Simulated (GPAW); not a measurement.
Al2O3 (Corundum): electron localisation function with LDA

**Experimental background.**

“Multi-petahertz electron interference in Cr:Al2O3 solid-state material”, 2018, pmc:5906618 quotes, for a bulk crystal of Al2O3: band gap 8.7 eV (optical).

Al2O3 (Corundum):

```
CELL_PARAMETERS angstrom
2.38025 1.37424 4.33187
-2.38025 1.37424 4.33187
0.00000 -2.74848 4.33187
ATOMIC_POSITIONS crystal
Al 0.85216 0.85216 0.85216
Al 0.64784 0.64784 0.64784
Al 0.14784 0.14784 0.14784
Al 0.35216 0.35216 0.35216
O 0.05668 0.75000 0.44332
O 0.75000 0.44332 0.05668
O 0.44332 0.05668 0.75000
O 0.94332 0.25000 0.55668
O 0.25000 0.55668 0.94332
O 0.55668 0.94332 0.25000
```

```json
{
 "Program": "GPAW 26.7.0",
 "Task": "electron localisation function",
 "Functional": "LDA",
 "Potentials or basis": "PAW data sets generated in the run's folder for this functional",
 "Cutoff": "680 eV",
 "Basis": "pw",
 "k mesh": "4 × 4 × 4",
 "Occupations": "fermi-dirac, width 0.01 eV",
 "Spin": "no spin polarisation",
 "Maxiter": "150"
}
```

- Pressure: -4.7 GPa
- Largest force: 0.123 eV/Å
- Band gap on the k mesh: 6.17 eV, direct

Forces on the atoms (eV/Å):
```
Al   0.000  0.000 -0.050
Al   0.000  0.000  0.050
Al   0.000  0.000  0.050
Al   0.000  0.000 -0.050
O   -0.061 -0.106  0.000
O   -0.061  0.106  0.000
O    0.123  0.000  0.000
O    0.061  0.106  0.000
O    0.061 -0.106  0.000
O   -0.123  0.000  0.000
```

Stress tensor (GPa, compression positive):
```
-4.47  0.00  0.00
 0.00 -4.47  0.00
 0.00  0.00 -5.03
```

Levels at points of the mesh, in eV from the valence-band top:
```
           k point  band 20  band 21  band 22  band 23  band 24  band 25  band 26  band 27  band 28  band 29
(0.00, 0.00, 0.00)    -0.51    -0.51    -0.04    -0.04     0.00     6.17     8.98    10.50    11.35    11.35
(0.50, 0.00, 0.00)    -1.35    -0.93    -0.93    -0.28    -0.28     9.31     9.31     9.47     9.47    11.55
(0.50, 0.50, 0.00)    -1.32    -1.05    -0.94    -0.76    -0.27     9.37     9.61     9.77    10.25    10.86
(0.50, 0.50, 0.50)    -2.05    -0.39    -0.39    -0.39    -0.39     8.56     8.56    10.80    10.80    12.28
```

Wall time 30 s on 1 thread of Intel(R) Xeon(R) Platinum 8375C CPU @ 2.90GHz (Ice Lake) (shared host), peak memory 0.25 GiB.

Measured gap of Al2O3: 8.7 eV (optical; quoted in “Multi-petahertz electron interference in Cr:Al2O3 solid-state material”, 2018, pmc:5906618). This calculation gives 6.17 eV (-2.53 eV). The value is that of LDA, without temperature or zero-point motion. Semilocal functionals fall short of measured gaps as a rule.

Caveat: the k mesh is coarse; the cutoff is short for stress and forces, so pressures can be off by a GPa or more.
